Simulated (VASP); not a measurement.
# SnS2 (Berndtite-2T): single point with PBE

SnS2 (Berndtite-2T):

```
CELL_PARAMETERS angstrom
3.63900 0.00000 0.00000
-1.81950 3.15147 0.00000
0.00000 0.00000 5.86800
ATOMIC_POSITIONS crystal
Sn 0.00000 0.00000 0.00000
S 0.66667 0.33333 0.75000
S 0.33333 0.66667 0.25000
```

```json
{
  "Program": "VASP 6.6.1",
  "Task": "single point",
  "Functional": "PBE",
  "Potentials or basis": "VASP PAW PBE potentials, release 64 (Sn_d, S)",
  "Cutoff": "750 eV",
  "k mesh": "10 × 10 × 6",
  "Occupations": "gaussian, width 0.02 eV",
  "Spin": "spin-orbit coupling, no magnetisation",
  "Further INCAR settings": "ALGO = Normal; EDIFF = 1e-08; NBANDS = 42"
}
```

| Quantity | Value |
| --- | --- |
| Pressure | 4.2 GPa |
| Largest force | 0.240 eV/Å |
| Valence electrons inside the program's atomic spheres | Sn 12.23; S 3.71 |

Forces in eV/Å, atoms in the order of the input:
```
Sn   0.000  0.000  0.000
S    0.000  0.000 -0.240
S    0.000  0.000  0.240
```

Stress tensor (GPa, compression positive):
```
4.29 0.00 0.00
0.00 4.29 0.00
0.00 0.00 3.97
```

Run time: 15 min on 1 thread of Intel(R) Xeon(R) Platinum 8259CL CPU @ 2.50GHz (Skylake/Cascade Lake), with other jobs on the host, peak memory 0.81 GiB.

Caveat: this functional lacks dispersion, which binds the layers, so the pressure and a relaxed spacing across them are unreliable.
